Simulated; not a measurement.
The system is Si.

```
CELL_PARAMETERS angstrom
2.62054 0.00000 0.00000
-1.31027 2.26946 0.00000
0.00000 0.00000 2.46635
ATOMIC_POSITIONS crystal
Si 0.00000 0.00000 0.00000
```

This isn't the form of Si at room conditions, which is diamond.

- Program: an electronic-structure code
- Task: relaxation of cell and atoms
- Functional: PBEsol
- Potentials or basis: built-in PAW
- Cutoff: 420 eV (not typed: the program's choice for these potentials)
- k mesh: 12 × 12 × 11
- Occupations: gaussian, width 0.05 eV
- Spin: no spin polarisation

At the start: volume 14.67 Å³/atom.

Question: How do energy, volume and symmetry change on relaxing?

Answer: It ends after 4 steps and the volume is 14.71 Å³/atom (+0.3 %); space group P6/mmm (No. 191, to 0.05 Å).

Step by step:
| step | energy change (eV) | largest force (eV/Å) | volume (Å³) |
| --- | --- | --- | --- |
| 1 | 0.0000 | 0.0000 | 14.67 |
| 2 | -0.0020 | 0.0000 | 14.70 |
| 3 | -0.0020 | 0.0000 | 14.71 |
| 4 | -0.0020 | 0.0000 | 14.71 |

Final structure:
```cif
data_structure
_symmetry_space_group_name_H-M 'P 1'
_symmetry_Int_Tables_number 1
_cell_length_a 2.6129
_cell_length_b 2.6129
_cell_length_c 2.4884
_cell_angle_alpha 90.000
_cell_angle_beta 90.000
_cell_angle_gamma 120.000
_cell_volume 14.71
loop_
_atom_site_label
_atom_site_type_symbol
_atom_site_fract_x
_atom_site_fract_y
_atom_site_fract_z
_atom_site_occupancy
Si1 Si 0.00000 0.00000 0.00000 1
```

Caveat: the plane-wave basis is chosen anew once the cell has moved, so the energies of steps on either side of that aren't comparable; the PAW data sets come from PBE, with cores solved anew for the run's functional, which leaves a small shift of forces and pressure.

Time and hardware: the PBEsol cell relaxation behind this took 1.9 s of wall time on 2 threads of Arm Neoverse V2, with a peak memory of 0.26 GiB. Command: `dft run input.yaml --threads 2 --pin off --max-ram 5632MiB --backend cpu --events-out ev --progress --plain --runs-dir out`. The host was shared with other jobs. The program was a development build.
